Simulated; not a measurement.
# Does relaxation matter for the field gradients of Li2O with Se replacing O?

Start: a supercell of Li2O (antifluorite type, Fm-3m) built from a refined structure from the COD, with all atoms left at the host's positions.

```cif
data_Li16SeO7
_symmetry_space_group_name_H-M 'Fm-3m'
_symmetry_Int_Tables_number 225
_cell_length_a 9.2200
_cell_length_b 9.2200
_cell_length_c 9.2200
_cell_angle_alpha 90.000
_cell_angle_beta 90.000
_cell_angle_gamma 90.000
loop_
_atom_site_label
_atom_site_type_symbol
_atom_site_symmetry_multiplicity
_atom_site_Wyckoff_symbol
_atom_site_fract_x
_atom_site_fract_y
_atom_site_fract_z
Li1 Li 32 f 0.1250 0.1250 0.1250
Li4 Li 32 f 0.6250 0.3750 0.3750
Se Se 4 a 0.0000 0.0000 0.0000
O18 O 24 d 0.2500 0.2500 0.0000
O24 O 4 b 0.5000 0.5000 0.5000
```

One atom of each set is listed; the run and its k-mesh use a cell of 24 atoms with edges of 6.52, 6.52, 6.52 Å.

The numbers come from a DFT calculation (PBE, plane waves and PAW, scalar-relativistic, 420 eV cutoff, Γ-centred 4×4×4 k-points, Fermi–Dirac smearing 0.01 eV).

The largest force at the start is 3.5 eV/Å. Relaxing the ions at fixed cell moves them by 0.218 Å at most (atom 1, Li) and 0.129 Å rms.

| site | moved (Å) | first shell before | first shell after | V_zz before (10²¹ V/m²) | η before |
| --- | --- | --- | --- | --- | --- |
| Li1 | 0.218 | 1 Se at 2.00 Å, 3 O at 2.00 Å | 3 O at 1.93 Å, 1 Se at 2.21 Å; also 3 Li at 2.22 Å | 0.17 | 0.00 |
| Se | 0.000 | 8 Li at 2.00 Å | 8 Li at 2.21 Å | 0.00 | – |
| O18 | 0.000 | 8 Li at 2.00 Å | 8 Li at 1.93–2.01 Å | 0.12 | 0.84 |

**Question.** What are V_zz and η after the relaxation?

**Answer.** 

| site | V_zz after | η after | change of V_zz |
| --- | --- | --- | --- |
| Li1 | 0.18 | 0.00 | +0.01 |
| Se | 0.00 | – | 0.00 |
| O18 | -2.90 | 0.30 | -3.02 |

The largest change of V_zz is on O18, from 0.12 to -2.90. Where |V_zz| stays above 0.1, η moves most on O18, from 0.84 to 0.30. V_zz changes sign on O18 (same axis). Other sites with |V_zz| of 0.02 or less aren't listed.

The defect repeats with the cell of 24 atoms, so it feels its images: sites between two images don't show the values beside a lone defect, and zeros or small values of η there can come from the images' arrangement. With these PAW files V_zz is typically within 2 to 3 % of all-electron values, but misses above 10 % occur on Li.
Before: The cell keeps the host's lattice, where the PBE pressure is 17 GPa. The neighbours have not yet relaxed around the defect (largest force 3.5 eV/Å), so the values at and beside it are those of a strained start, not of the defect in a real crystal.
After: The relaxation keeps the site symmetry m-3m of the start, so the impurity can't leave its site; a start off the site could end lower. The cell keeps the host's lattice, where the PBE pressure is 12 GPa.

Of two timed runs behind this (inputs of 24 atoms), the shorter took 14 s of wall time and the longer 33 s, on one thread of Arm Neoverse V1. Launch command: `dft run input.yaml --threads 1 --pin off --max-ram 3072MiB --backend cpu --events-out ev --progress --plain --runs-dir out`. The machines were shared with other jobs. The program was a development build.
